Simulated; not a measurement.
**Exact exchange in GdSF: computed gaps, pressures and moments at one geometry**

Space group P4/nmm:1 (No. 129). a = 3.825 Å, b = 3.825 Å, c = 6.870 Å, α = 90.00°, β = 90.00°, γ = 90.00°
| atom | site | symmetry | x | y | z |
| --- | --- | --- | --- | --- | --- |
| Gd | 2c | 4mm | 0.5000 | 0.0000 | 0.2306 |
| S | 2c | 4mm | 0.5000 | 0.0000 | 0.6442 |
| F | 2a | -4m2 | 0.0000 | 0.0000 | 0.0000 |

All runs: unnamed code, plane waves and PAW, scalar-relativistic (no spin–orbit coupling), 4×4×2 k-mesh, Gaussian smearing of 0.05 eV. Semilocal reference PBE +U (Gd: 6.0 eV), ferromagnetic start: gap 0.97 eV, pressure 2.7 GPa, largest spin moment 6.92 μB. The hybrids carry no U and start from the reference's converged state.

(1) Order these functionals by the gap that they give, smallest first.
A. PBE0, ferromagnetic start
B. HSE06-type hybrid with an exact-exchange fraction of 0.5, ferromagnetic start
C. HSE06-type hybrid with an exact-exchange fraction of 0.45 and a screening parameter of 0.5 Å⁻¹, ferromagnetic start

(2) What are the full results?

## Answers

(1) C (1.73 eV), A (2.56 eV), B (2.81 eV).

(2) 
```csv
functional,gap,pressure (GPa),largest spin moment in an atom's sphere (μB),cutoff (eV),core-seconds
"HSE06-type hybrid with an exact-exchange fraction of 0.45 and a screening parameter of 0.5 Å⁻¹, ferromagnetic start",1.73 eV,0.2,6.96,420,170
"PBE0, ferromagnetic start",2.56 eV,0.6,6.94,420,160
"HSE06-type hybrid with an exact-exchange fraction of 0.5, ferromagnetic start",2.81 eV,-0.6,6.96,420,170
```

On shared hosts the hybrid runs at the reference's cutoff took roughly 16 to 17 times the core time of the semilocal one on the same mesh from its converged state, with some more bands.

Caveats: core times come from shared hosts and scatter; gaps are read on a coarse mesh; not tested for a lower state; only parallel moments were run, and the real order may differ; state of the open shells carried from another run; stress loosely converged.

The gap does not follow the exact-exchange fraction alone. The hybrid with a fraction of 0.45 opens only 1.73 eV, whereas PBE0, with a smaller fraction but unscreened exchange, reaches 2.56 eV. The range of the exchange therefore matters as much as its amount. The band edges are probably S p and Gd d in character, so that the gap separates fairly extended states on different ions. Strong screening removes much of the nonlocal exchange that pushes such states apart. A U on the Gd f shell would act on them only indirectly, in line with the reference's smaller gap of 0.97 eV.

The moments, by contrast, barely change, from 6.92 to 6.96 μB, as expected for trivalent Gd with a compact, half-filled f shell. They confirm the ionic picture but offer little help in choosing a functional. Nor does the similarity of the two largest gaps imply similar f-level positions or band dispersions, since different mixtures of exchange strength and range can give nearly the same gap.

Hardware for the timed runs behind this: 8 threads of Arm Neoverse V2. The machines were shared with other jobs. The program was a development build.
